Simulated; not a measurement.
**AlPO4: further runs on the relaxed cell**

The task, for AlPO4: relax it again with other functionals.

Method: DFT PBE, scalar-relativistic, plane waves, PAW.

## (1) Starting point

The structure is hexagonal, space group P6_422 (No. 181). Conventional cell: a = 5.169 Å, b = 5.169 Å, c = 11.368 Å, α = 90.00°, β = 90.00°, γ = 120.00°. Around Al (site symmetry 222) lie 4 O at 1.75 Å. P (site symmetry 222) is surrounded by 4 O at 1.54 Å. O (site symmetry 1) is surrounded by 1 P at 1.54 Å and 1 Al at 1.75 Å.

Coordinates:

```xyz
18
Lattice="5.1694 0.0000 0.0000 -2.5847 4.4768 0.0000 0.0000 0.0000 11.3685" Properties=species:S:1:pos:R:3 pbc="T T T"
Al    1.2924    2.2384    1.8947
Al   -1.2924    2.2384    9.4737
Al    2.5847    0.0000    5.6842
P     2.5847    0.0000    0.0000
P     1.2924    2.2384    7.5790
P    -1.2924    2.2384    3.7895
O     2.5012    2.5974    8.4589
O     2.6682    2.5974    2.9096
O     0.0835    1.8795    8.4589
O     1.6694    0.8674    0.8799
O     1.5859    1.0121    6.6991
O     3.5835    1.0121    4.6694
O    -0.0835    1.8795    2.9096
O    -0.9988    3.4648    4.6694
O     3.5000    0.8674   10.4886
O     0.9988    3.4648    6.6991
O     0.9153    3.6094    0.8799
O    -0.9153    3.6094   10.4886
```

It goes back to an entry of the Materials Project.

This cell was relaxed beforehand with the same method: volume 14.62 Å³/atom, gap on the mesh 5.47 eV.

## (2) Relaxing with PBEsol

File input.yaml:

```yaml
crystal:
  lattice:
    - [5.169402076, 0.0, 0.0]
    - [-2.584701038, 4.4768335202, 0.0]
    - [0.0, 0.0, 11.3684906857]
  atoms:
    - { symbol: Al, position: [0.5, 0.5, 0.1666666667] }
    - { symbol: Al, position: [0.0, 0.5, 0.8333333333] }
    - { symbol: Al, position: [0.5, 0.0, 0.5] }
    - { symbol: P, position: [0.5, 0.0, 0.0] }
    - { symbol: P, position: [0.5, 0.5, 0.6666666667] }
    - { symbol: P, position: [0.0, 0.5, 0.3333333333] }
    - { symbol: O, position: [0.7739327349, 0.5801805351, 0.7440627824] }
    - { symbol: O, position: [0.8062478002, 0.5801805351, 0.2559372176] }
    - { symbol: O, position: [0.2260672651, 0.4198194649, 0.7440627824] }
    - { symbol: O, position: [0.4198194649, 0.1937521998, 0.0773961157] }
    - { symbol: O, position: [0.4198194649, 0.2260672651, 0.589270551] }
    - { symbol: O, position: [0.8062478002, 0.2260672651, 0.410729449] }
    - { symbol: O, position: [0.1937521998, 0.4198194649, 0.2559372176] }
    - { symbol: O, position: [0.1937521998, 0.7739327349, 0.410729449] }
    - { symbol: O, position: [0.7739327349, 0.1937521998, 0.9226038843] }
    - { symbol: O, position: [0.5801805351, 0.7739327349, 0.589270551] }
    - { symbol: O, position: [0.5801805351, 0.8062478002, 0.0773961157] }
    - { symbol: O, position: [0.2260672651, 0.8062478002, 0.9226038843] }
basis:
  ecutwfc: 420
kpoints:
  mp_grid: { grid: [6, 6, 2] }
hamiltonian:
  xc: pbesol
scf:
  occupations: { method: gaussian, width: 0.02 }
output:
  forces: true
  stress: true
  eigenvalues: true
relax:
  adjacent_minimum: "off"
  f_tol: 0.005
  max_steps: 50
  cell: { stress_tol: 0.05 }
```

Started as:

```sh
> dft run input.yaml --threads 4 --pin off --max-ram 10240MiB --backend cpu --events-out ev --progress --plain --runs-dir out
```

What it wrote:

```text
Warning: RAYON_NUM_THREADS=4 ignored (pool sized by the plan → 4); use --threads N
Engine: dft, aarch64-unknown-linux-gnu
Pseudopotentials: kind: paw
Pseudopotential: Al, paw, valence charge 3, recommended cutoff 420 eV (normal), Al.paw
Pseudopotential: P, paw, valence charge 5, recommended cutoff 420 eV (normal), P.paw
Pseudopotential: O, paw, valence charge 6, recommended cutoff 420 eV (normal), O.paw
Functional definition: PBEsol
  exchange = pbesol_x
  correlation = pbesol_c
Crystal: 18 atoms, lattice volume = 263.096 Å³
Basis set: ecut = 420 eV, 5179 PW (Γ), exchange–correlation on 72×72×160 points (8 copies of the dense FFT grid, shifted against one another)
Bands: 66, of which v1, the nominal top of the filled ones, is band 48 counted from 1 (47 counted from 0)
Symmetry: 12 space group operations
Space group: P6422 (ITA 181), of the structure as read, at distance tolerance 6.4e-5 Å
k-points: 14 of 72
Non-local potential: Al, projectors of the file, l = 0: 2, l = 1: 2, l = 2: 1
Non-local potential: P, projectors of the file, l = 0: 2, l = 1: 2, l = 2: 2
Non-local potential: O, projectors of the file, l = 0: 2, l = 1: 2, l = 2: 1
PAW form: soft (Blöchl's): semilocal exchange-correlation on the pseudo side does not see the compensation charge
PAW frozen core: Al, regenerated for the run's functional, and the local potential with it (the file was generated under x = pbe(κ = 0.804, μ = 0.2195149727645171), c = pbe(β = 0.06672455060314922))
PAW frozen core: P, regenerated for the run's functional, and the local potential with it (the file was generated under x = pbe(κ = 0.804, μ = 0.2195149727645171), c = pbe(β = 0.06672455060314922))
PAW frozen core: O, regenerated for the run's functional, and the local potential with it (the file was generated under x = pbe(κ = 0.804, μ = 0.2195149727645171), c = pbe(β = 0.06672455060314922))
PAW one-centre angular grid: Al, 110 points (default); XC on 64 Gauss nodes
PAW one-centre angular grid: P, 110 points (default); XC on 64 Gauss nodes
PAW one-centre angular grid: O, 110 points (default); XC on 64 Gauss nodes
Initial density: superposition of atomic densities (neutral atoms: chi_scale 0, normalization atom), corrected by the library's trained network
Initial wavefunctions: pseudopotential atomic-orbital guess
Functional: x = pbesol(κ = 0.804, μ = 0.12345679012345678), c = pbesol(β = 0.046)
SCF iter   1: F=—  HF=-10541.302888 eV  |F-HF|=—  |Δ(HF+E_count)|=         —  Δρ=1.06e-2  dr2=2.21e-1  ethr=1.77e-3  ⟨swp⟩=8.4  Hψ=4985  notcnv=0  defer=84
preconditioner: auto → Resta (q_TF=auto, 2.306 Å⁻¹)  ε∞=2.9  [insulator: Δε(μ)=5.277 eV  Ē_g=16.333 eV  σ=0.020 eV  W_gap=1.00  n_scr=50 (ndim 8)  ℏωp=22.4 eV  f_vac=0.218  D(μ)=0.00/eV (n_scr^D=0)  ε∞_Penn≈2.9]
SCF iter   2: F=—  HF=-10541.242314 eV  |F-HF|=—  |Δ(HF+E_count)|=   6.06e-2  Δρ=1.57e-3  dr2=3.46e-3  ethr=2.30e-4  ⟨swp⟩=2.9  Hψ=1712  notcnv=0  defer=165
SCF iter   3: F=—  HF=-10541.242800 eV  |F-HF|=—  |Δ(HF+E_count)|=   4.86e-4  Δρ=6.24e-4  dr2=7.03e-4  ethr=3.60e-6  ⟨swp⟩=3.2  Hψ=1956  notcnv=0  defer=165
SCF iter   4: F=—  HF=-10541.243301 eV  |F-HF|=—  |Δ(HF+E_count)|=   5.01e-4  Δρ=1.50e-4  dr2=5.39e-5  ethr=7.33e-7  ⟨swp⟩=2.7  Hψ=1282  notcnv=0  defer=165
SCF iter   5: F=—  HF=-10541.243222 eV  |F-HF|=—  |Δ(HF+E_count)|=   7.93e-5  Δρ=2.44e-5  dr2=1.29e-6  ethr=5.62e-8  ⟨swp⟩=2.4  Hψ=1218  notcnv=0  defer=165
SCF iter   6: F=-10541.243225 eV  HF=-10541.243225 eV  |F-HF|=9.88e-8  |Δ(HF+E_count)|=   3.47e-6  Δρ=3.96e-6  dr2=4.55e-8  ethr=1.04e-10  ⟨swp⟩=19.1  Hψ=6165  notcnv=0
SCF 1 converged in 6 iterations: F = -10541.243225 eV  dr2 = 4.55e-8
relax step   1: F+E_penalty+E_count = -10541.24322516 eV  Δ(F+E_penalty+E_count) = +0.000e0 eV  max|allowed force component| = 1.289e-1 eV/Å  Δτ_max = 0.0000 Å  P = -2.369 GPa  Ω = 263.096 Å³  (6 SCF iters, dr2 threshold 1.00e-7 eV, accepted)
Crystal: 18 atoms, lattice volume = 261.193 Å³
Basis set: ecut = 420 eV, 5095 PW (Γ), exchange–correlation on 72×72×160 points (8 copies of the dense FFT grid, shifted against one another)
Initial density: handed on by an earlier stage of this run
Initial wavefunctions: those handed on with the density
iter 1 solved again at ethr=5.28e-6 eV; its pass at ethr=3.10e-3 eV (dr2=5.06e-3 eV) is discarded
SCF iter   1: F=—  HF=-10541.272437 eV  |F-HF|=—  |Δ(HF+E_count)|=         —  Δρ=1.40e-3  dr2=4.54e-3  ethr=5.28e-6  ⟨swp⟩=4.9  Hψ=3850  notcnv=0
preconditioner: auto → Resta (q_TF=auto, 2.309 Å⁻¹)  ε∞=2.9  [insulator: Δε(μ)=5.457 eV  Ē_g=16.497 eV  σ=0.020 eV  W_gap=1.00  n_scr=50 (ndim 8)  ℏωp=22.5 eV  f_vac=0.212  D(μ)=0.00/eV (n_scr^D=0)  ε∞_Penn≈2.9]
SCF iter   2: F=—  HF=-10541.271021 eV  |F-HF|=—  |Δ(HF+E_count)|=   1.42e-3  Δρ=4.60e-4  dr2=4.39e-4  ethr=4.73e-6  ⟨swp⟩=2.0  Hψ=1632  notcnv=0
SCF iter   3: F=—  HF=-10541.270800 eV  |F-HF|=—  |Δ(HF+E_count)|=   2.21e-4  Δρ=1.93e-4  dr2=1.26e-4  ethr=4.57e-7  ⟨swp⟩=2.5  Hψ=1529  notcnv=0
SCF iter   4: F=—  HF=-10541.270785 eV  |F-HF|=—  |Δ(HF+E_count)|=   1.48e-5  Δρ=3.55e-5  dr2=4.71e-6  ethr=1.31e-7  ⟨swp⟩=2.7  Hψ=1671  notcnv=0
SCF iter   5: F=-10541.270792 eV  HF=-10541.270792 eV  |F-HF|=5.45e-7  |Δ(HF+E_count)|=   6.66e-6  Δρ=8.60e-6  dr2=3.00e-7  ethr=1.87e-9  ⟨swp⟩=11.3  Hψ=5107  notcnv=0
SCF 2 converged in 5 iterations: F = -10541.270792 eV  dr2 = 3.00e-7
relax step   2: F+E_penalty+E_count = -10541.27079220 eV  Δ(F+E_penalty+E_count) = -2.757e-2 eV  max|allowed force component| = 6.752e-2 eV/Å  Δτ_max = 0.0008 Å  P = -1.256 GPa  Ω = 261.193 Å³  energy of the carried Pulay correction = +6.942e-3 eV  (5 SCF iters, dr2 threshold 1.80e-6 eV, accepted)
Crystal: 18 atoms, lattice volume = 259.057 Å³
Basis set: ecut = 420 eV, 5047 PW (Γ), exchange–correlation on 72×72×160 points (8 copies of the dense FFT grid, shifted against one another)
iter 1 solved again at ethr=6.78e-6 eV; its pass at ethr=3.10e-3 eV (dr2=6.51e-3 eV) is discarded
SCF iter   1: F=—  HF=-10541.288604 eV  |F-HF|=—  |Δ(HF+E_count)|=         —  Δρ=1.59e-3  dr2=5.88e-3  ethr=6.78e-6  ⟨swp⟩=4.9  Hψ=3821  notcnv=0
preconditioner: auto → Resta (q_TF=auto, 2.312 Å⁻¹)  ε∞=2.9  [insulator: Δε(μ)=5.505 eV  Ē_g=16.570 eV  σ=0.020 eV  W_gap=1.00  n_scr=50 (ndim 8)  ℏωp=22.6 eV  f_vac=0.209  D(μ)=0.00/eV (n_scr^D=0)  ε∞_Penn≈2.9]
SCF iter   2: F=—  HF=-10541.286763 eV  |F-HF|=—  |Δ(HF+E_count)|=   1.84e-3  Δρ=5.20e-4  dr2=5.75e-4  ethr=6.13e-6  ⟨swp⟩=2.0  Hψ=1676  notcnv=0
SCF iter   3: F=—  HF=-10541.286525 eV  |F-HF|=—  |Δ(HF+E_count)|=   2.38e-4  Δρ=2.19e-4  dr2=1.66e-4  ethr=5.99e-7  ⟨swp⟩=2.1  Hψ=1491  notcnv=0
SCF iter   4: F=—  HF=-10541.286510 eV  |F-HF|=—  |Δ(HF+E_count)|=   1.44e-5  Δρ=4.08e-5  dr2=6.15e-6  ethr=1.73e-7  ⟨swp⟩=3.0  Hψ=1697  notcnv=0
SCF iter   5: F=-10541.286520 eV  HF=-10541.286520 eV  |F-HF|=5.23e-7  |Δ(HF+E_count)|=   9.48e-6  Δρ=8.39e-6  dr2=2.80e-7  ethr=1.87e-9  ⟨swp⟩=11.6  Hψ=5345  notcnv=0
SCF 3 converged in 5 iterations: F = -10541.286520 eV  dr2 = 2.80e-7
relax step   3: F+E_penalty+E_count = -10541.28652033 eV  Δ(F+E_penalty+E_count) = -1.573e-2 eV  max|allowed force component| = 4.078e-3 eV/Å  Δτ_max = 0.0009 Å  P = +0.022 GPa  Ω = 259.057 Å³  energy of the carried Pulay correction = +1.480e-2 eV  (5 SCF iters, dr2 threshold 1.80e-6 eV, accepted)
[... 10 lines left out ...]
relax step   4: F+E_penalty+E_count = -10541.27303777 eV  Δ(F+E_penalty+E_count) = +1.348e-2 eV  max|allowed force component| = 4.210e-3 eV/Å  Δτ_max = 0.0000 Å  P = -0.078 GPa  Ω = 259.057 Å³  stress off target by 8.31e-2 GPa  SCF on the basis re-selected at this cell (its energy is not comparable with the rows above)  (6 SCF iters)
[... 10 lines left out ...]
relax step   5: F+E_penalty+E_count = -10541.27356670 eV  Δ(F+E_penalty+E_count) = -5.289e-4 eV  max|allowed force component| = 1.244e-3 eV/Å  Δτ_max = 0.0001 Å  P = -0.001 GPa  Ω = 258.922 Å³  energy of the carried Pulay correction = +4.954e-4 eV  (5 SCF iters, dr2 threshold 1.73e-8 eV, accepted)
iter 1 solved again at ethr=4.72e-7 eV; its pass at ethr=3.10e-3 eV (dr2=4.53e-4 eV) is discarded
SCF iter   1: F=—  HF=-10541.273367 eV  |F-HF|=—  |Δ(HF+E_count)|=         —  Δρ=4.49e-6  dr2=1.71e-8  ethr=4.72e-7  ⟨swp⟩=6.7  Hψ=7991  notcnv=0
eigensolver tolerance schedule: the retry pair's looser diagonalisation over-reported the residual by 26429.65 of it (diagonalisation noise at an unbounded share of the residual, at the tolerance the schedule requests for it); recorded, not acted on — ethr = c·dr2/N_el stays at c = 1.0e-1
preconditioner: auto → Resta (q_TF=auto, 2.312 Å⁻¹)  ε∞=2.9  [insulator: Δε(μ)=5.496 eV  Ē_g=16.563 eV  σ=0.020 eV  W_gap=1.00  n_scr=50 (ndim 8)  ℏωp=22.6 eV  f_vac=0.212  D(μ)=0.00/eV (n_scr^D=0)  ε∞_Penn≈2.9]
SCF iter   2: F=—  HF=-10541.273252 eV  |F-HF|=—  |Δ(HF+E_count)|=   1.14e-4  Δρ=2.54e-6  dr2=9.98e-9  ethr=1.79e-11  ⟨swp⟩=4.1  Hψ=2605  notcnv=0
SCF iter   3: F=—  HF=-10541.273252 eV  |F-HF|=—  |Δ(HF+E_count)|=  1.31e-10  Δρ=1.53e-6  dr2=2.60e-9  ethr=1.04e-11  ⟨swp⟩=2.6  Hψ=1448  notcnv=0
SCF iter   4: F=—  HF=-10541.273252 eV  |F-HF|=—  |Δ(HF+E_count)|=   2.74e-9  Δρ=3.02e-7  dr2=2.33e-10  ethr=2.71e-12  ⟨swp⟩=2.0  Hψ=1618  notcnv=0
SCF iter   5: F=-10541.273252 eV  HF=-10541.273252 eV  |F-HF|=5.09e-11  |Δ(HF+E_count)|=  6.73e-11  Δρ=2.64e-7  dr2=1.28e-10  ethr=1.00e-12  ⟨swp⟩=7.9  Hψ=3640  notcnv=0
SCF 6 converged in 5 iterations: F = -10541.273252 eV  dr2 = 1.28e-10
relax step   6: F+E_penalty+E_count = -10541.27325221 eV  Δ(F+E_penalty+E_count) = +3.145e-4 eV  max|allowed force component| = 1.228e-3 eV/Å  Δτ_max = 0.0000 Å  P = -0.003 GPa  Ω = 258.922 Å³  stress off target by 6.67e-3 GPa  SCF on the basis re-selected at this cell (its energy is not comparable with the rows above)  (5 SCF iters)
basis re-selected at this cell: Δ(F+E_penalty+E_count) = +3.145e-4 eV, ΔP = -0.002 GPa vs the last step (what re-selecting the basis moved, of the pressure what is left beyond the Pulay correction that the steps carried, after the strain that the cell walked since its last selection, with what the two solves' SCF thresholds leave and, on support functions, any second-order correction that the steps lacked; it is no measure of the basis error at this ecutwfc). This SCF's stress stands 6.67e-3 GPa from its target on what of the cell is left free (relax.cell.stress_tol is 5.00e-2 GPa) and its largest allowed force component is 1.23e-3 eV/Å (relax.f_tol is 5.00e-3 eV/Å): within both
SCF converged after 5 iterations
Free energy (F): -10541.273252 eV
Harris-Foulkes:  -10541.273252 eV  (|F-HF|=5.09e-11)
Internal energy: -10541.273252 eV  (E = F + TS)
E sigma→0 (E₀):  -10541.273252 eV
Fermi energy:    4.051176 eV
--- Per-component energies (eV) ---
  E_band       = -550.096680
  E_kinetic    = 2445.263836
  E_local      = -6750.887525  (includes V_loc(G=0)·N_el)
  E_nonlocal   = 703.119503
  E_hartree    = 2464.334595
  E_xc         = -1182.398547
  E_vxc        = -1399.857760  (∫ρ·V_xc dr)
  E_paw        = -4866.776459  (= ΣΔE_a)
  E_vpaw       = -476.434995  (= ΣTr[D̂ρ^β])
  E_aug_tail   = 0.030402  (compensation charges beyond the density's cutoff)
  E_ewald      = -3354.578217
  E_core_change = 0.619160  (= ΣΔE_core)
  E_smearing   = -0.000000  (= −TS)
  E_closure    = 0.000000  (closes the sum)
  Σ components = -10541.273252   (vs F -10541.273252, Δ=0.00e0)
--- Forces (eV/Å), atoms counted from 1 ---
  atom   1  Al     0.00000000    -0.00000000     0.00000000
  atom   2  Al    -0.00000000    -0.00000000    -0.00000000
  atom   3  Al     0.00000000     0.00000000     0.00000000
  atom   4  P      0.00000000     0.00000000     0.00000000
  atom   5  P      0.00000000    -0.00000000     0.00000000
  atom   6  P     -0.00000000    -0.00000000    -0.00000000
  atom   7  O     -0.00061545    -0.00106321     0.00087118
  atom   8  O      0.00061545    -0.00106321    -0.00087118
  atom   9  O      0.00061545     0.00106321     0.00087118
  atom  10  O      0.00122849    -0.00000139     0.00087118
  atom  11  O      0.00061305     0.00106460    -0.00087118
  atom  12  O     -0.00061305     0.00106460     0.00087118
  atom  13  O     -0.00061545     0.00106321    -0.00087118
  atom  14  O      0.00061305    -0.00106460     0.00087118
  atom  15  O     -0.00122849    -0.00000139    -0.00087118
  atom  16  O     -0.00061305    -0.00106460    -0.00087118
  atom  17  O     -0.00122849     0.00000139     0.00087118
  atom  18  O      0.00122849     0.00000139    -0.00087118
  max |Σ_I F_I| component: 1.78e-17 eV/Å
--- Stress (GPa, compression-positive) ---
       -0.006669      -0.000000      -0.000000
       -0.000000      -0.006669       0.000000
       -0.000000       0.000000       0.005375
  P = ⅓ Tr σ = -0.0027 GPa (-0.027 kbar)
--- Band table (eV; the first three rows and the last of 14) ---
  k-point 0: bands = ["-18.9411", "-18.7699", "-18.7699", "-16.5126", "-16.5126", "-16.2600", "-16.2600", "-16.2322", "-16.2191", "-16.1901", "-16.1728", "-16.1728", "-8.2165", "-7.2844", "-7.2844", "-5.0740", "-5.0740", "-4.6625", "-4.6625", "-4.5255", "-4.3316", "-4.2009", "-4.2009", "-3.7417", "-1.5918", "-1.5918", "-1.5894", "-1.4141", "-1.4141", "-1.2631", "-1.2151", "-0.9646", "-0.9646", "-0.8724", "-0.8724", "-0.6148", "-0.5442", "-0.5160", "-0.5160", "0.3534", "0.4891", "0.4891", "0.9337", "0.9337", "1.0571", "1.1363", "1.2907", "1.2907", "6.7989", "8.5279", "8.5279", "9.6984", "10.0639", "10.0639", "10.1247", "10.1247", "10.9689", "10.9689", "11.0120", "11.5325", "12.1816", "12.2205", "12.2205", "12.6265", "13.2703", "13.2703"]
  k-point 1: bands = ["-18.8879", "-18.8879", "-18.7033", "-16.6265", "-16.2954", "-16.2954", "-16.2638", "-16.2480", "-16.2480", "-16.1971", "-16.1971", "-16.1628", "-7.9523", "-7.9523", "-6.7451", "-5.5585", "-4.6645", "-4.5854", "-4.5854", "-4.5291", "-4.5291", "-4.3767", "-3.8926", "-3.8926", "-1.7212", "-1.5088", "-1.5032", "-1.5032", "-1.3528", "-1.3528", "-1.1142", "-1.1142", "-0.8026", "-0.7771", "-0.7771", "-0.6965", "-0.5736", "-0.5487", "-0.5487", "0.2096", "0.5275", "0.5275", "0.8906", "0.8906", "1.1908", "1.1908", "1.2250", "1.2688", "7.3168", "7.3168", "9.5199", "9.8178", "9.8344", "9.8344", "9.9238", "10.6059", "10.8808", "10.8808", "11.3760", "11.3760", "11.7635", "11.7635", "12.8112", "12.9421", "12.9421", "12.9974"]
  k-point 2: bands = ["-18.9063", "-18.7624", "-18.7504", "-16.5508", "-16.5138", "-16.3044", "-16.2595", "-16.2365", "-16.2201", "-16.2051", "-16.1985", "-16.1738", "-8.0347", "-7.3011", "-7.1409", "-5.2703", "-5.1817", "-4.5624", "-4.5579", "-4.4831", "-4.3604", "-4.2913", "-4.0766", "-3.8037", "-1.6678", "-1.5896", "-1.5698", "-1.5626", "-1.4671", "-1.2314", "-1.1117", "-1.0541", "-1.0463", "-0.7653", "-0.7642", "-0.6240", "-0.5944", "-0.5437", "-0.4869", "0.4042", "0.4313", "0.4679", "0.9330", "0.9815", "0.9893", "1.0860", "1.1893", "1.2212", "7.1665", "8.7209", "8.7615", "9.9320", "9.9462", "10.0843", "10.2637", "10.3434", "10.7306", "10.9023", "11.3151", "11.5001", "11.7707", "11.9007", "12.4322", "12.4869", "12.5081", "13.0191"]
  k-point 13: bands = ["-18.7320", "-18.7320", "-18.7228", "-16.6300", "-16.5667", "-16.5667", "-16.2719", "-16.2340", "-16.2340", "-16.2232", "-16.2232", "-16.1783", "-7.2356", "-7.2356", "-6.6454", "-5.4753", "-5.4753", "-5.3968", "-4.5236", "-4.3301", "-4.1623", "-4.1623", "-3.8771", "-3.8771", "-1.7990", "-1.7990", "-1.7451", "-1.5229", "-1.4701", "-1.4701", "-0.8976", "-0.8800", "-0.8800", "-0.8476", "-0.8476", "-0.8434", "-0.5661", "-0.5661", "-0.3178", "0.3859", "0.3859", "0.5296", "0.7386", "0.7770", "0.7770", "0.9274", "1.1002", "1.1002", "9.5121", "9.5121", "9.7616", "9.8146", "10.2181", "10.2181", "10.5906", "10.5906", "10.8434", "11.0185", "11.0185", "11.5133", "11.7770", "11.7770", "11.9329", "12.1148", "12.1148", "12.2359"]
--- Relaxed structure (4 steps of the walk, 4 accepted, 2 SCFs on fresh bases) ---
  F+E_penalty+E_count = -10541.27325221 eV   max|allowed force component| = 1.228e-3 eV/Å   (the final SCF, on the basis selected at the relaxed cell)
  cell:  # Å, volume = 258.9216 Å³
    - [5.141795933830881, 0.0, -5.057721341299052e-37]
    - [-2.5708979669154406, 4.452925899773073, 6.032952804111673e-37]
    - [-1.11228836747527e-36, 8.89830693980216e-37, 11.308575682540221]
  atoms:
    - { symbol: Al, position: [0.5, 0.49999999999999994, 0.16666666666666666] }
    - { symbol: Al, position: [-2.7755575615628914e-17, 0.49999999999999994, 0.8333333333333334] }
    - { symbol: Al, position: [0.5, 2.2704430087019595e-21, 0.49999999999999994] }
    - { symbol: P, position: [0.5, 2.270443008701957e-21, 1.092770380565076e-21] }
    - { symbol: P, position: [0.5, 0.49999999999999994, 0.6666666666666666] }
    - { symbol: P, position: [-2.7755575615628914e-17, 0.49999999999999994, 0.3333333333333333] }
    - { symbol: O, position: [0.7742481124843934, 0.5804865977449409, 0.7441152799064962] }
    - { symbol: O, position: [0.8062384852605475, 0.5804865977449409, 0.2558847200935038] }
    - { symbol: O, position: [0.22575188751560646, 0.41951340225505895, 0.7441152799064962] }
    - { symbol: O, position: [0.41951340225505895, 0.1937615147394525, 0.0774486132398295] }
    - { symbol: O, position: [0.419513402255059, 0.22575188751560651, 0.5892180534268372] }
    - { symbol: O, position: [0.8062384852605475, 0.22575188751560651, 0.4107819465731629] }
    - { symbol: O, position: [0.1937615147394525, 0.41951340225505895, 0.2558847200935038] }
    - { symbol: O, position: [0.19376151473945255, 0.7742481124843935, 0.4107819465731629] }
    - { symbol: O, position: [0.7742481124843935, 0.1937615147394525, 0.9225513867601703] }
    - { symbol: O, position: [0.5804865977449409, 0.7742481124843935, 0.5892180534268372] }
    - { symbol: O, position: [0.5804865977449409, 0.8062384852605473, 0.0774486132398295] }
    - { symbol: O, position: [0.2257518875156064, 0.8062384852605473, 0.9225513867601703] }
```

Wall time 40 s (4 threads of Arm Neoverse V1, shared host); peak memory 0.75 GiB.

The steps of the relaxation:

| step | E - E(step 1) (eV/cell) | largest force component (eV/Å) | pressure (GPa) | volume (Å³) |
| --- | --- | --- | --- | --- |
| 1 | 0.0000 | 0.1289 | -2.37 | 263.10 |
| 2 | -0.0276 | 0.0675 | -1.26 | 261.19 |
| 3 | -0.0433 | 0.0041 | 0.02 | 259.06 |
| 4 | -0.0298 | 0.0042 | -0.08 | 259.06 |
| 5 | -0.0303 | 0.0012 | 0.00 | 258.92 |
| 6 | -0.0300 | 0.0012 | 0.00 | 258.92 |

Step 1 is the start. Steps 4, 6 each repeat the geometry before them on a plane-wave basis chosen anew, so the energy can jump there without any move.

|  | before | after | change |
| --- | --- | --- | --- |
| a (Å) | 5.169 | 5.142 | -0.5 % |
| b (Å) | 5.169 | 5.142 | -0.5 % |
| c (Å) | 11.368 | 11.309 | -0.5 % |
| volume (Å³/atom) | 14.62 | 14.38 | -1.6 % |
| shortest distance (Å) | 1.538 | 1.531 | -0.4 % |
| space group (0.01 Å) | P6_422 | P6_422 | same |

Forces and stress were held to the start's 12 operations: a distortion of lower symmetry was not tested.

(Part 1 of 3 ends here.)
